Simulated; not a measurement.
Crystal: GdSi2Ru2.

```
CELL_PARAMETERS angstrom
-2.08809 2.08809 4.80359
2.08809 -2.08809 4.80359
2.08809 2.08809 -4.80359
ATOMIC_POSITIONS crystal
Gd 0.00000 0.00000 0.00000
Ru 0.75000 0.25000 0.50000
Ru 0.25000 0.75000 0.50000
Si 0.63350 0.63350 0.00000
Si 0.36650 0.36650 0.00000
```

The cell is a database's computed one.

* Program: an electronic-structure code
* Task: relaxation of cell and atoms
* Functional: PBEsol
* Dispersion: D3(BJ)
* Potentials or basis: built-in PAW
* Cutoff: 420 eV (not typed: the program's choice for these potentials)
* k mesh: 9 × 9 × 9
* Occupations: fermi-dirac, width 0.05 eV
* Spin: collinear spin, ferromagnetic start
* Starting moments: [7.0, 1.0, 1.0, 0.0, 0.0] μB

At the start: volume 16.76 Å³/atom.

Problem. Where does the relaxation end?

Solution. It ends after 7 steps and the volume is 15.91 Å³/atom (-5.1 %); space group I4/mmm (No. 139, to 0.05 Å); moment 7.09 μB per cell.

The path:
| step | energy change (eV) | largest force (eV/Å) | volume (Å³) |
| --- | --- | --- | --- |
| 1 | 0.0000 | 0.0393 | 83.78 |
| 2 | -0.0965 | 0.0492 | 78.09 |
| 3 | -0.1119 | 0.0333 | 79.69 |
| 4 | -0.1121 | 0.0169 | 79.55 |
| 5 | -0.1121 | 0.0017 | 79.56 |
| 6 | -0.1121 | 0.0000 | 79.54 |
| 7 | -0.1110 | 0.0001 | 79.54 |

Final structure:
```yaml
crystal:
  lattice:
    - [-2.05280, 2.05280, 4.71900]
    - [2.05280, -2.05280, 4.71900]
    - [2.05280, 2.05280, -4.71900]
  atoms:
    - { symbol: Gd, position: [0.00000, 0.00000, 0.00000] }
    - { symbol: Ru, position: [0.75000, 0.25000, 0.50000] }
    - { symbol: Ru, position: [0.25000, 0.75000, 0.50000] }
    - { symbol: Si, position: [0.63028, 0.63028, 0.00000] }
    - { symbol: Si, position: [0.36972, 0.36972, 0.00000] }
```

Caveat: the plane-wave basis is chosen anew once the cell has moved, so the energies of steps on either side of that aren't comparable; without U or exact exchange the f levels are misplaced, which can shift volumes; pairwise dispersion overbinds metals, which lowers pressure and volume; the PAW data sets come from PBE, with cores solved anew for the run's functional, which leaves a small shift of forces and pressure.

Run time: a run of the PBEsol+D3(BJ) cell relaxation behind this (5 atoms in its input) took 4.3 min of wall time on one thread of Intel Xeon at 2.3 GHz, with a peak memory of 0.76 GiB. The command was `dft run input.yaml --threads 1 --pin off --max-ram 3584MiB --backend cpu --events-out ev --progress --plain --runs-dir out`. The host was shared, and the program was a development build.
